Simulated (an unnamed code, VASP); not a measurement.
## AlN in VASP and in the unnamed code

```
N Al
1.0
     3.10667    0.00000    0.00000
    -1.55333    2.69045    0.00000
     0.00000    0.00000   25.05698
N Al
4 4
Direct
  0.33333 0.66667 0.33923
  0.66667 0.33333 0.43857
  0.33333 0.66667 0.54010
  0.66667 0.33333 0.63825
  0.66667 0.33333 0.36275
  0.33333 0.66667 0.46209
  0.66667 0.33333 0.55938
  0.33333 0.66667 0.65866
```

Alike in both runs: functional r2SCAN; k mesh 9 × 9 × 1; occupations gaussian, width 0.05 eV; no spin polarisation.

The unnamed code relaxed the structure, and its values are those at the end. VASP's run is a single point on that final structure, the one shown.

|  | VASP | unnamed code |
| --- | --- | --- |
| version | VASP 6.6.1 | unnamed code |
| potentials or method | VASP PAW PBE potentials, release 64 (N, Al) | scalar-relativistic, plane waves, PAW |
| plane-wave cutoff (eV) | 520 | 500 |
| valence electrons in the cell | 32 | 32 |

|  | VASP | unnamed code | unnamed code less VASP |
| --- | --- | --- | --- |
| gap on the k mesh at the Fermi level (eV) | none | none | - |
| rms of the force components (eV/Å) | 0.943 | 0.944 | +0.0015 |

A gap of «none» marks a metal or a gap that the smearing closes. The functional is the same, so the differences come from potentials, cutoffs and numerics. The unnamed code warned: «xc_potential_rough_in_thin_density».

Caveats: the PAW data sets were made with another functional, which shifts forces and pressure a little (VASP).

Cost of the runs:

- unnamed code: 27 s of wall time on 2 threads of an Intel Xeon 6975P-C (Granite Rapids), started by `dft run input.yaml --threads 2 --pin off --max-ram 5120MiB --backend cpu --events-out ev --progress --plain --runs-dir out`.

Each time is that of a single run on a host shared with other jobs, which can slow it. The unnamed code's time covers its whole relaxation, of 4 steps. The unnamed code was a development build.
